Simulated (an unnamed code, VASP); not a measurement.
## One calculation of NiO2, two programs

```xyz
3
Lattice="2.7762 0.0000 0.0000 -1.3881 2.4043 0.0000 0.0000 0.0000 4.6070" Properties=species:S:1:pos:R:3 pbc="T T T"
Ni    0.0000    0.0000    2.3035
O     1.3881    0.8014    3.2428
O     0.0000    1.6029    1.3641
```

The cell comes from a database or a generator and needn't be the stable form of this composition.

Alike in both runs: functional r2SCAN; k mesh 12 × 12 × 6; occupations gaussian, width 0.02 eV; no spin polarisation.

The unnamed code relaxed the structure, and its values are those at the end. VASP's run is a single point on that final structure, the one shown.

|  | VASP | unnamed code |
| --- | --- | --- |
| version | VASP 6.6.1 | unnamed code |
| potentials or method | VASP PAW PBE potentials, release 64 (Ni, O) | scalar-relativistic, plane waves, PAW |
| plane-wave cutoff (eV) | 520 | 500 |
| valence electrons in the cell | 22 | 30 |

```csv
,VASP,unnamed code,unnamed code less VASP
gap on the k mesh at the Fermi level (eV),1.40,1.47,+0.067
least direct gap on the mesh (eV),1.60,1.67,+0.071
pressure (GPa),1.6,0.0,-1.55
rms of the force components (eV/Å),0.064,0.000,-0.0638
```

The functional is the same, so the differences come from potentials, cutoffs and numerics. The two sets of potentials don't hold the same shells in valence.

Caveats: the PAW data sets were made with another functional, which shifts forces and pressure a little (VASP). Spin polarisation is off, so any magnetic state and its effect on volume and gap are missing. A k mesh can miss the band edges.

Run times:

- unnamed code: 30 s of wall time on 1 thread of an Intel Xeon Platinum 8488C (Sapphire Rapids), started by `dft run input.yaml --threads 1 --pin off --max-ram 2560MiB --backend cpu --events-out ev --progress --plain --runs-dir out`.

Each run was timed once on a shared host, so it is rough. The unnamed code's time covers its whole relaxation, of 5 steps. The unnamed code was a development build. These times show the scale of the cost.
